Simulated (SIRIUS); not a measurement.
## TaRu in SIRIUS: convergence with k mesh

Crystal: TaRu.

```
Ta Ru
1.0
     3.18700    0.00000    0.00000
     0.00000    3.18700    0.00000
     0.00000    0.00000    3.18700
Ta Ru
1 1
Direct
  0.50000 0.50000 0.50000
  0.00000 0.00000 0.00000
```

| Property | Result |
| --- | --- |
| Program | SIRIUS 7.10.0 |
| Task | single point |
| Functional | LDA |
| Potentials or basis | PseudoDojo 0.4.1 LDA standard (scalar relativistic) |
| Cutoff | 1202 eV |
| Density cutoff | 4809 eV |
| k mesh | 2 × 2 × 2 |
| Occupations | cold, width 0.05 eV |
| Spin | no spin polarisation |

These are the settings of the first run; the series varies k mesh, with any setting tied to it.

Hardware: 1 thread of Arm Neoverse V1, with other jobs on the host.

**Question.** The values tried are 2 × 2 × 2, 3 × 3 × 3, 4 × 4 × 4, 6 × 6 × 6, 7 × 7 × 7, 8 × 8 × 8, 10 × 10 × 10, 12 × 12 × 12, loosest first. From which on does the pressure stay within 0.1 GPa of the tightest run that finished?

**Answer.** From 10 × 10 × 10 on.

| k mesh | energy less the tightest run (meV/atom) | pressure (GPa) | SCF cycles | CPU time (s) | peak memory (GiB) |
| --- | --- | --- | --- | --- | --- |
| 2 × 2 × 2 | 951.47 | -15.74 | 25 | 15 | 0.19 |
| 3 × 3 × 3 | -162.09 | -19.20 | 17 | 12 | 0.19 |
| 4 × 4 × 4 | 51.79 | -16.15 | 22 | 28 | 0.2 |
| 6 × 6 × 6 | -1.65 | -17.14 | 19 | 46 | 0.3 |
| 7 × 7 × 7 | -18.52 | -17.72 | 17 | 42 | 0.28 |
| 8 × 8 × 8 | 0.14 | -16.83 | 19 | 77 | 0.4 |
| 10 × 10 × 10 | -1.32 | -17.07 | 17 | 120 | 0.55 |
| 12 × 12 × 12 | 0.00 | -17.12 | 18 | 170 | 0.75 |

Not settled before the last step: the energy (to 1 meV/atom). Meshes of other sizes hit other points, so gaps and Fermi surfaces needn't settle smoothly. The tightest run that finished is the yardstick and may itself not be fully converged.

Caveat, for the tightest run too: so large a pressure means that the cell lies far from this level's equilibrium, or that cutoff or potentials fall short. The run has no spin-orbit coupling, so splittings on Ta are missing.
